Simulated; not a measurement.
# BeCo (Pm-3m): a series of runs, part 2 of 2

Earlier steps stand in the parts before.

## (4) Single point, PBEsol, collinear spin, random start

input.yaml reads:

```yaml
crystal:
  lattice:
    - [2.606, 0.0, 0.0]
    - [0.0, 2.606, 0.0]
    - [0.0, 0.0, 2.606]
  atoms:
    - { symbol: Co, position: [0.5, 0.5, 0.5], spin: -0.4 }
    - { symbol: Be, position: [0.0, 0.0, 0.0] }
hamiltonian:
  xc: pbesol
  pseudopotentials: { kind: paw }
magnetization:
  spin_polarized: true
kpoints:
  mp_grid: { grid: [10, 10, 10] }
scf:
  occupations: { method: fermi_dirac, width: 0.05 }
output:
  forces: true
  stress: true
  eigenvalues: true
```

Potentials or basis: built-in PAW.

The run is started by

```console
$ dft run input.yaml --threads 2 --pin off --max-ram 5632MiB --backend cpu --events-out ev --progress --plain --runs-dir out
```

What it wrote:

```text
Warning: RAYON_NUM_THREADS=2 ignored (pool sized by the plan → 2); use --threads N
Engine: dft, aarch64-unknown-linux-gnu
Pseudopotentials: kind: paw
Pseudopotential: Co, paw, valence charge 17, recommended cutoff 420 eV (normal), Co.paw
Pseudopotential: Be, paw, valence charge 2, recommended cutoff 420 eV (normal), Be.paw
Functional definition: PBEsol
  exchange = pbesol_x
  correlation = pbesol_c
Crystal: 2 atoms, lattice volume = 17.698 Å³
Basis set: ecut = 420 eV, 341 PW (Γ), exchange–correlation on 36×36×36 points (8 copies of the dense FFT grid, shifted against one another)
Bands: 14, of which v1, the nominal top of the filled ones, is band 10 counted from 1 (9 counted from 0)
Symmetry: 48 space group operations
Space group: Pm-3m (ITA 221), of the structure as read, at distance tolerance 2.6e-5 Å
Magnetic group: BNS 221.92 (UNI 1594), of the structure as read, at distance tolerance 2.6e-5 Å
k-points: 56 of 1000
Non-local potential: Co, projectors of the file, l = 0: 3, l = 1: 2, l = 2: 3, l = 3: 1
Non-local potential: Be, projectors of the file, l = 0: 2, l = 1: 2, l = 2: 1
PAW form: soft (Blöchl's): semilocal exchange-correlation on the pseudo side does not see the compensation charge
PAW frozen core: Co, regenerated for the run's functional, and the local potential with it (the file was generated under x = pbe(κ = 0.804, μ = 0.2195149727645171), c = pbe(β = 0.06672455060314922))
PAW frozen core: Be, regenerated for the run's functional, and the local potential with it (the file was generated under x = pbe(κ = 0.804, μ = 0.2195149727645171), c = pbe(β = 0.06672455060314922))
PAW one-centre angular grid: Co, 590 points (default); XC on 64 Gauss nodes
PAW one-centre angular grid: Be, 110 points (default); XC on 64 Gauss nodes
Initial density: superposition of atomic densities (chi_scale 0.1, normalization cell)
Starting moments: Σ|m| = 0.4 μB on 1 of 2 sites
Initial wavefunctions: pseudopotential atomic-orbital guess
Functional: x = pbesol(κ = 0.804, μ = 0.12345679012345678), c = pbesol(β = 0.046)
SCF iter   1: F=—  HF=-5184.234190 eV  |F-HF|=—  |Δ(HF+E_count)|=         —  Δρ=1.23e-1 (↑1.23e-1 ↓6.66e-2)  dr2=4.09e0  dr2_m=1.51e-1  M=-0.590 μB ∫|m|=0.645 μB  β_m=0.30  ethr=3.10e-3  ⟨swp⟩=4.9  Hψ=7780  notcnv=0
Mixer restart at iter 1: flushing history
preconditioner: auto → none  [metal: Δε(μ)=0.040 eV  Ē_g=9.483 eV  σ=0.050 eV  W_gap=0.19  n_scr=6 (ndim 8)  ℏωp=29.3 eV  f_vac=0.000  D(μ)=1.82/eV (n_scr^D=26)  sad-step TF]
SCF iter   2: F=—  HF=-5182.798909 eV  |F-HF|=—  |Δ(HF+E_count)|=    1.44e0  Δρ=3.42e-2 (↑3.42e-2 ↓2.69e-2)  dr2=7.96e-2  dr2_m=1.28e-1  M=-0.623 μB ∫|m|=0.692 μB  β_m=0.32  ethr=3.10e-3  ⟨swp⟩=2.8  Hψ=3856  notcnv=0  defer=11
SCF iter   3: F=—  HF=-5183.155059 eV  |F-HF|=—  |Δ(HF+E_count)|=   3.56e-1  Δρ=2.88e-2 (↑7.58e-3 ↓2.88e-2)  dr2=4.24e-2  dr2_m=4.36e-2  M=-0.604 μB ∫|m|=0.676 μB  β_m=0.54  ethr=4.19e-4  ⟨swp⟩=2.5  Hψ=2986  notcnv=0  defer=11
SCF iter   4: F=—  HF=-5183.697862 eV  |F-HF|=—  |Δ(HF+E_count)|=   5.43e-1  Δρ=2.33e-2 (↑1.93e-2 ↓2.33e-2)  dr2=1.91e-1  dr2_m=6.63e-4  M=-0.537 μB ∫|m|=0.611 μB  β_m=0.77  ethr=2.23e-4  ⟨swp⟩=2.0  Hψ=2610  notcnv=0  defer=11
SCF iter   5: F=—  HF=-5183.932263 eV  |F-HF|=—  |Δ(HF+E_count)|=   2.34e-1  Δρ=1.57e-2 (↑1.57e-2 ↓1.34e-2)  dr2=1.06e-1  dr2_m=2.79e-4  M=-0.489 μB ∫|m|=0.560 μB  β_m=0.89  ethr=2.23e-4  ⟨swp⟩=2.2  Hψ=3322  notcnv=0  defer=11
SCF iter   6: F=—  HF=-5183.969205 eV  |F-HF|=—  |Δ(HF+E_count)|=   3.69e-2  Δρ=1.07e-3 (↑1.07e-3 ↓4.55e-4)  dr2=2.69e-4  dr2_m=1.87e-5  M=-0.454 μB ∫|m|=0.520 μB  β_m=0.94  ethr=2.23e-4  ⟨swp⟩=2.8  Hψ=3498  notcnv=0  defer=16
SCF iter   7: F=—  HF=-5183.969882 eV  |F-HF|=—  |Δ(HF+E_count)|=   6.76e-4  Δρ=7.02e-4 (↑7.02e-4 ↓3.09e-4)  dr2=2.62e-5  dr2_m=4.05e-5  M=-0.448 μB ∫|m|=0.513 μB  β_m=0.97  ethr=1.42e-6  ⟨swp⟩=2.1  Hψ=2607  notcnv=0  defer=16
SCF iter   8: F=—  HF=-5183.969896 eV  |F-HF|=—  |Δ(HF+E_count)|=   1.41e-5  Δρ=3.54e-4 (↑3.54e-4 ↓9.81e-5)  dr2=7.00e-6  dr2_m=7.98e-6  M=-0.447 μB ∫|m|=0.511 μB  β_m=0.99  ethr=1.38e-7  ⟨swp⟩=1.6  Hψ=1857  notcnv=0  defer=15
SCF iter   9: F=—  HF=-5183.969894 eV  |F-HF|=—  |Δ(HF+E_count)|=   1.48e-6  Δρ=2.96e-5 (↑2.96e-5 ↓2.03e-5)  dr2=8.74e-8  dr2_m=8.53e-8  M=-0.446 μB ∫|m|=0.511 μB  β_m=0.95  ethr=3.69e-8  ⟨swp⟩=1.6  Hψ=1890  notcnv=0  defer=15
SCF iter  10: F=—  HF=-5183.969894 eV  |F-HF|=—  |Δ(HF+E_count)|=   1.72e-8  Δρ=3.45e-5 (↑3.45e-5 ↓1.05e-5)  dr2=2.61e-7  dr2_m=2.65e-8  M=-0.446 μB ∫|m|=0.510 μB  β_m=0.95  ethr=4.60e-10  ⟨swp⟩=2.0  Hψ=2606  notcnv=0  defer=15
SCF iter  11: F=—  HF=-5183.969894 eV  |F-HF|=—  |Δ(HF+E_count)|=   2.77e-8  Δρ=2.58e-6 (↑1.84e-6 ↓2.58e-6)  dr2=2.18e-9  dr2_m=2.38e-11  M=-0.446 μB ∫|m|=0.510 μB  β_m=0.98  ethr=4.60e-10  ⟨swp⟩=2.0  Hψ=2176  notcnv=0  defer=15
SCF iter  12: F=-5183.969894 eV  HF=-5183.969894 eV  |F-HF|=1.64e-10  |Δ(HF+E_count)|=  2.85e-10  Δρ=7.60e-7 (↑7.60e-7 ↓6.50e-7)  dr2=1.88e-10  dr2_m=6.28e-13  M=-0.446 μB ∫|m|=0.510 μB  ethr=1.15e-11  ⟨swp⟩=1.5  Hψ=4820  notcnv=0
SCF 1 converged in 12 iterations: F = -5183.969894 eV  dr2 = 1.88e-10
SCF converged after 12 iterations
Magnetization: -0.4460 μB (9.2770 up, 9.7230 down)
Absolute magnetization: 0.5104 μB (∫|ρ↑−ρ↓|, with the PAW one-centre terms)
Spin contamination: 0.0033 ħ² per cell (⟨S²⟩ above its minimum at these occupations)
Per-site moments (μB) at R_I (Å): [(-0.46799508868524303, 0.9309556584331771), (0.019614882150272978, 0.9309556584331771)]
Free energy (F): -5183.969894 eV
Harris-Foulkes:  -5183.969894 eV  (|F-HF|=1.64e-10)
Internal energy: -5183.955097 eV  (E = F + TS)
E sigma→0 (E₀):  -5183.962496 eV
Entropy (-TS):   -0.014797 eV (-7.399 meV/atom)
Fermi energy:    14.316473 eV
--- Per-component energies (eV) ---
  E_band       = -288.305719
  E_kinetic    = 477.598896
  E_local      = -3402.001270  (includes V_loc(G=0)·N_el)
  E_nonlocal   = 460.315472
  E_hartree    = 1446.102202
  E_xc         = -178.316256
  E_vxc        = -226.572925  (∫ρ·V_xc dr)
  E_paw        = -1540.410292  (= ΣΔE_a)
  E_vpaw       = -489.849352  (= ΣTr[D̂ρ^β])
  E_aug_tail   = 0.000098  (compensation charges beyond the density's cutoff)
  E_ewald      = -2447.441898
  E_core_change = 0.197951  (= ΣΔE_core)
  E_smearing   = -0.014797  (= −TS)
  E_closure    = -0.000000  (closes the sum)
  Σ components = -5183.969894   (vs F -5183.969894, Δ=0.00e0)
--- Forces (eV/Å), atoms counted from 1 ---
  atom   1  Co     0.00000000    -0.00000000     0.00000000
  atom   2  Be    -0.00000000     0.00000000    -0.00000000
  max |Σ_I F_I| component: 1.17e-28 eV/Å
--- Stress (GPa, compression-positive) ---
       -8.874277       0.000000       0.000000
        0.000000      -8.874277       0.000000
        0.000000       0.000000      -8.874277
  P = ⅓ Tr σ = -8.8743 GPa (-88.743 kbar)
--- Band table (eV; the first three rows and the last of 112) ---
  k-point 0 ↑: bands = ["-79.5892", "-42.9679", "-42.9679", "-42.9679", "4.7548", "11.8009", "11.8009", "14.5458", "14.5458", "14.5458", "21.9112", "21.9112", "21.9112", "29.4664"]
  k-point 1 ↑: bands = ["-79.5883", "-42.9790", "-42.9670", "-42.9670", "4.9574", "11.8145", "11.8466", "14.3983", "14.3983", "14.5554", "20.8754", "22.2522", "22.2522", "29.4751"]
  k-point 2 ↑: bands = ["-79.5856", "-43.0079", "-42.9645", "-42.9645", "5.5484", "11.7901", "11.9688", "14.0486", "14.0486", "14.5808", "18.9231", "23.1809", "23.1809", "29.5004"]
  k-point 55 ↓: bands = ["-80.1065", "-43.5931", "-43.5931", "-43.5931", "10.3257", "10.3257", "10.3257", "14.7460", "14.7460", "20.8513", "20.8513", "20.8513", "21.4653", "21.4653"]
```

It took 1.8 s on 2 threads of Arm Neoverse V2, shared host; peak memory 0.29 GiB.

What came out:

```yaml
Free_energy: -5183.9699 eV
Pressure: -8.9 GPa
Band_gap_on_the_k_mesh: none (metal or under the smearing width)
Net_moment: -0.45 μB per cell
Absolute_moment: 0.51 μB per cell
Site_moments: Co -0.47; Be +0.02 μB
```

Levels at points of the mesh, in eV from the Fermi level:
Spin up:
| k point | band 5 | band 6 | band 7 | band 8 | band 9 | band 10 | band 11 | band 12 | band 13 | band 14 |
| --- | --- | --- | --- | --- | --- | --- | --- | --- | --- | --- |
| (0.00, 0.00, 0.00) | -9.56 | -2.52 | -2.52 | 0.23 | 0.23 | 0.23 | 7.59 | 7.59 | 7.59 | 15.15 |
| (0.00, 0.00, -0.50) | -5.95 | -4.18 | -2.01 | -1.02 | -1.02 | 0.33 | 1.55 | 12.40 | 12.40 | 15.27 |
| (0.00, -0.50, -0.50) | -4.04 | -2.16 | -1.35 | -1.35 | -0.53 | -0.53 | 0.83 | 6.39 | 7.22 | 12.40 |
| (-0.50, -0.50, -0.50) | -3.71 | -3.71 | -3.71 | 0.88 | 0.88 | 6.60 | 6.60 | 6.60 | 7.37 | 7.37 |
Spin down:
| k point | band 6 | band 7 | band 8 | band 9 | band 10 | band 11 | band 12 | band 13 | band 14 |
| --- | --- | --- | --- | --- | --- | --- | --- | --- | --- |
| (0.00, 0.00, 0.00) | -2.85 | -2.85 | -0.30 | -0.30 | -0.30 | 7.61 | 7.61 | 7.61 | 15.07 |
| (0.00, 0.00, -0.50) | -4.17 | -2.37 | -1.47 | -1.47 | -0.20 | 1.16 | 12.36 | 12.36 | 15.32 |
| (0.00, -0.50, -0.50) | -2.48 | -1.34 | -1.34 | -1.03 | -1.03 | 0.38 | 6.18 | 6.98 | 12.46 |
| (-0.50, -0.50, -0.50) | -3.99 | -3.99 | 0.43 | 0.43 | 6.53 | 6.53 | 6.53 | 7.15 | 7.15 |

Caveat: the PAW data sets come from PBE, with cores solved anew for the run's functional, which leaves a small shift of forces and pressure.

## (5) Single point, PBEsol, collinear spin, ferromagnetic start

Edit input.yaml of step 4 so:

```diff
@@ -6,3 +6,3 @@
   atoms:
-    - { symbol: Co, position: [0.5, 0.5, 0.5], spin: -0.4 }
+    - { symbol: Co, position: [0.5, 0.5, 0.5], spin: 3.5 }
     - { symbol: Be, position: [0.0, 0.0, 0.0] }
```

Potentials or basis: built-in PAW.

The run is started by

```console
$ dft run input.yaml --threads 2 --pin off --max-ram 5632MiB --backend cpu --events-out ev --progress --plain --runs-dir out
```

What it wrote:

```text
Warning: where an SCF of this run starts from atoms to list the orders of its open shells, Co (site 0, from 0) starts with 3.00 μB on its 3d shell, in the place of the 3.50 μB that the deck gives it: its open shells can hold no more by Hund's first rule. To start from spheres of the given moment, type scf.initial_density.shell_occupations: []
Warning: RAYON_NUM_THREADS=2 ignored (pool sized by the plan → 2); use --threads N
Engine: dft, aarch64-unknown-linux-gnu
Pseudopotentials: kind: paw
Pseudopotential: Co, paw, valence charge 17, recommended cutoff 420 eV (normal), Co.paw
Pseudopotential: Be, paw, valence charge 2, recommended cutoff 420 eV (normal), Be.paw
Functional definition: PBEsol
  exchange = pbesol_x
  correlation = pbesol_c
Crystal: 2 atoms, lattice volume = 17.698 Å³
Basis set: ecut = 420 eV, 341 PW (Γ), exchange–correlation on 36×36×36 points (8 copies of the dense FFT grid, shifted against one another)
Bands: 16, of which v1, the nominal top of the filled ones, is band 10 counted from 1 (9 counted from 0)
Symmetry: 48 space group operations
Space group: Pm-3m (ITA 221), of the structure as read, at distance tolerance 2.6e-5 Å
Magnetic group: BNS 221.92 (UNI 1594), of the structure as read, at distance tolerance 2.6e-5 Å
k-points: 56 of 1000
Non-local potential: Co, projectors of the file, l = 0: 3, l = 1: 2, l = 2: 3, l = 3: 1
Non-local potential: Be, projectors of the file, l = 0: 2, l = 1: 2, l = 2: 1
PAW form: soft (Blöchl's): semilocal exchange-correlation on the pseudo side does not see the compensation charge
PAW frozen core: Co, regenerated for the run's functional, and the local potential with it (the file was generated under x = pbe(κ = 0.804, μ = 0.2195149727645171), c = pbe(β = 0.06672455060314922))
PAW frozen core: Be, regenerated for the run's functional, and the local potential with it (the file was generated under x = pbe(κ = 0.804, μ = 0.2195149727645171), c = pbe(β = 0.06672455060314922))
PAW one-centre angular grid: Co, 590 points (default); XC on 64 Gauss nodes
PAW one-centre angular grid: Be, 110 points (default); XC on 64 Gauss nodes
Initial density: superposition of atomic densities (chi_scale 0.1, normalization cell)
Starting moments: Σ|m| = 3.5 μB on 1 of 2 sites
Initial wavefunctions: pseudopotential atomic-orbital guess
Functional: x = pbesol(κ = 0.804, μ = 0.12345679012345678), c = pbesol(β = 0.046)
SCF iter   1: F=—  HF=-5185.033005 eV  |F-HF|=—  |Δ(HF+E_count)|=         —  Δρ=3.19e-1 (↑3.19e-1 ↓1.33e-1)  dr2=4.48e0  dr2_m=8.13e0  M=0.800 μB ∫|m|=0.928 μB  β_m=0.30  ethr=3.10e-3  ⟨swp⟩=5.4  Hψ=8538  notcnv=0
Mixer restart at iter 1: flushing history
preconditioner: auto → none  [metal: Δε(μ)=0.012 eV  Ē_g=12.367 eV  σ=0.050 eV  W_gap=0.06  n_scr=6 (ndim 8)  ℏωp=29.3 eV  f_vac=0.000  D(μ)=1.74/eV (n_scr^D=26)  sad-step TF]
SCF iter   2: F=—  HF=-5183.134536 eV  |F-HF|=—  |Δ(HF+E_count)|=    1.90e0  Δρ=1.63e-1 (↑1.63e-1 ↓1.56e-1)  dr2=7.30e-2  dr2_m=4.11e0  M=0.754 μB ∫|m|=0.894 μB  β_m=0.51  ethr=3.10e-3  ⟨swp⟩=2.9  Hψ=4181  notcnv=0  defer=159
SCF iter   3: F=—  HF=-5184.954952 eV  |F-HF|=—  |Δ(HF+E_count)|=    1.82e0  Δρ=1.66e-1 (↑1.66e-1 ↓3.88e-2)  dr2=4.43e0  dr2_m=7.33e-1  M=0.625 μB ∫|m|=0.736 μB  β_m=0.43  ethr=3.84e-4  ⟨swp⟩=3.1  Hψ=4679  notcnv=0  defer=160
SCF iter   4: F=—  HF=-5183.868933 eV  |F-HF|=—  |Δ(HF+E_count)|=    1.09e0  Δρ=2.57e-2 (↑6.87e-3 ↓2.57e-2)  dr2=9.11e-2  dr2_m=1.55e-2  M=0.527 μB ∫|m|=0.628 μB  β_m=0.72  ethr=3.84e-4  ⟨swp⟩=3.1  Hψ=4777  notcnv=0  defer=166
SCF iter   5: F=—  HF=-5183.975365 eV  |F-HF|=—  |Δ(HF+E_count)|=   1.06e-1  Δρ=2.19e-2 (↑1.43e-2 ↓2.19e-2)  dr2=1.43e-1  dr2_m=2.52e-3  M=0.477 μB ∫|m|=0.559 μB  β_m=0.86  ethr=3.84e-4  ⟨swp⟩=2.2  Hψ=3588  notcnv=0  defer=167
SCF iter   6: F=—  HF=-5183.969209 eV  |F-HF|=—  |Δ(HF+E_count)|=   6.16e-3  Δρ=4.62e-3 (↑4.62e-3 ↓3.42e-3)  dr2=8.31e-3  dr2_m=6.64e-5  M=0.444 μB ∫|m|=0.510 μB  β_m=0.73  ethr=3.84e-4  ⟨swp⟩=2.4  Hψ=3059  notcnv=0  defer=168
SCF iter   7: F=—  HF=-5183.969825 eV  |F-HF|=—  |Δ(HF+E_count)|=   6.16e-4  Δρ=1.94e-3 (↑1.94e-3 ↓1.00e-3)  dr2=9.72e-4  dr2_m=3.58e-5  M=0.446 μB ∫|m|=0.513 μB  β_m=0.86  ethr=4.38e-5  ⟨swp⟩=1.4  Hψ=2661  notcnv=0  defer=166
SCF iter   8: F=—  HF=-5183.969890 eV  |F-HF|=—  |Δ(HF+E_count)|=   6.44e-5  Δρ=3.27e-4 (↑3.27e-4 ↓5.43e-5)  dr2=2.15e-5  dr2_m=3.27e-6  M=0.446 μB ∫|m|=0.511 μB  β_m=0.86  ethr=5.11e-6  ⟨swp⟩=1.6  Hψ=2063  notcnv=0  defer=168
SCF iter   9: F=—  HF=-5183.969894 eV  |F-HF|=—  |Δ(HF+E_count)|=   4.13e-6  Δρ=7.48e-5 (↑6.05e-5 ↓7.48e-5)  dr2=2.80e-6  dr2_m=3.01e-8  M=0.446 μB ∫|m|=0.510 μB  β_m=0.93  ethr=1.13e-7  ⟨swp⟩=1.6  Hψ=2104  notcnv=0  defer=168
SCF iter  10: F=—  HF=-5183.969894 eV  |F-HF|=—  |Δ(HF+E_count)|=   4.51e-7  Δρ=8.68e-6 (↑8.68e-6 ↓2.62e-6)  dr2=1.03e-8  dr2_m=3.74e-9  M=0.446 μB ∫|m|=0.510 μB  β_m=0.91  ethr=1.47e-8  ⟨swp⟩=2.1  Hψ=2288  notcnv=0  defer=168
SCF iter  11: F=-5183.969894 eV  HF=-5183.969894 eV  |F-HF|=5.00e-11  |Δ(HF+E_count)|=  3.40e-10  Δρ=1.61e-6 (↑1.12e-6 ↓1.61e-6)  dr2=8.94e-11  dr2_m=2.90e-10  M=0.446 μB ∫|m|=0.510 μB  ethr=5.44e-11  ⟨swp⟩=6.2  Hψ=6773  notcnv=0
SCF 1 converged in 11 iterations: F = -5183.969894 eV  dr2 = 8.94e-11
SCF converged after 11 iterations
Magnetization: 0.4460 μB (9.7230 up, 9.2770 down)
Absolute magnetization: 0.5104 μB (∫|ρ↑−ρ↓|, with the PAW one-centre terms)
Spin contamination: 0.0033 ħ² per cell (⟨S²⟩ above its minimum at these occupations)
Per-site moments (μB) at R_I (Å): [(0.4679759056012113, 0.9309556584331771), (-0.019614104543441892, 0.9309556584331771)]
Free energy (F): -5183.969894 eV
Harris-Foulkes:  -5183.969894 eV  (|F-HF|=5.00e-11)
Internal energy: -5183.955097 eV  (E = F + TS)
E sigma→0 (E₀):  -5183.962496 eV
Entropy (-TS):   -0.014797 eV (-7.399 meV/atom)
Fermi energy:    14.316480 eV
--- Per-component energies (eV) ---
  E_band       = -288.305429
  E_kinetic    = 477.598899
  E_local      = -3401.999487  (includes V_loc(G=0)·N_el)
  E_nonlocal   = 460.314957
  E_hartree    = 1446.100724
  E_xc         = -178.316306
  E_vxc        = -226.572989  (∫ρ·V_xc dr)
  E_paw        = -1540.410035  (= ΣΔE_a)
  E_vpaw       = -489.849053  (= ΣTr[D̂ρ^β])
  E_aug_tail   = 0.000098  (compensation charges beyond the density's cutoff)
  E_ewald      = -2447.441898
  E_core_change = 0.197951  (= ΣΔE_core)
  E_smearing   = -0.014797  (= −TS)
  E_closure    = -0.000000  (closes the sum)
  Σ components = -5183.969894   (vs F -5183.969894, Δ=0.00e0)
--- Forces (eV/Å), atoms counted from 1 ---
  atom   1  Co     0.00000000     0.00000000     0.00000000
  atom   2  Be    -0.00000000    -0.00000000     0.00000000
  max |Σ_I F_I| component: 7.03e-29 eV/Å
--- Stress (GPa, compression-positive) ---
       -8.874543      -0.000000       0.000000
       -0.000000      -8.874543       0.000000
        0.000000       0.000000      -8.874543
  P = ⅓ Tr σ = -8.8745 GPa (-88.745 kbar)
--- Band table (eV; the first three rows and the last of 112) ---
  k-point 0 ↑: bands = ["-80.1373", "-43.5046", "-43.5046", "-43.5046", "4.7443", "11.4652", "11.4652", "14.0156", "14.0156", "14.0156", "21.9249", "21.9249", "21.9249", "29.3837", "29.3837", "35.9262"]
  k-point 1 ↑: bands = ["-80.1363", "-43.5155", "-43.5037", "-43.5037", "4.9469", "11.4882", "11.5086", "13.8797", "13.8797", "14.0247", "20.8539", "22.2559", "22.2559", "29.4011", "30.5608", "35.9572"]
  k-point 2 ↑: bands = ["-80.1337", "-43.5437", "-43.5013", "-43.5013", "5.5371", "11.5008", "11.6242", "13.5540", "13.5540", "14.0488", "18.8293", "23.1654", "23.1654", "29.4520", "32.5667", "36.1585"]
  k-point 55 ↓: bands = ["-79.5579", "-43.0583", "-43.0583", "-43.0583", "10.6031", "10.6031", "10.6031", "15.1972", "15.1972", "20.9116", "20.9116", "20.9116", "21.6904", "21.6904", "21.6904", "23.1127"]
```

Run time: 1.9 s. Hardware: 2 threads of Arm Neoverse V2, shared host; peak memory 0.29 GiB.

Results:

```
Free energy            : -5183.9699 eV
Pressure               : -8.9 GPa
Band gap on the k mesh : none (metal or under the smearing width)
Net moment             : 0.45 μB per cell
Absolute moment        : 0.51 μB per cell
Site moments           : Co +0.47; Be -0.02 μB
```

Caveat: the PAW data sets come from PBE, with cores solved anew for the run's functional, which leaves a small shift of forces and pressure.

## (6) Overview

```csv
spin,gap on the mesh (eV),pressure (GPa),moment (μB)
off,none,-9.4,-
"collinear, ferromagnetic start",none,-8.9,0.45
"collinear, random start",none,-8.9,0.45
```

Alike in all rows: task single point; level PBEsol; potentials or basis built-in PAW; cell as given; k mesh 10 × 10 × 10; cutoff (eV) 420; smearing fermi-dirac 0.05 eV.

Every run on the cell as given and a fine mesh finds a metal.

Caveats: the PAW data sets come from PBE, with cores solved anew for the run's functional, which leaves a small shift of forces and pressure.

Absolute energies hang on the potentials; compare differences alone.
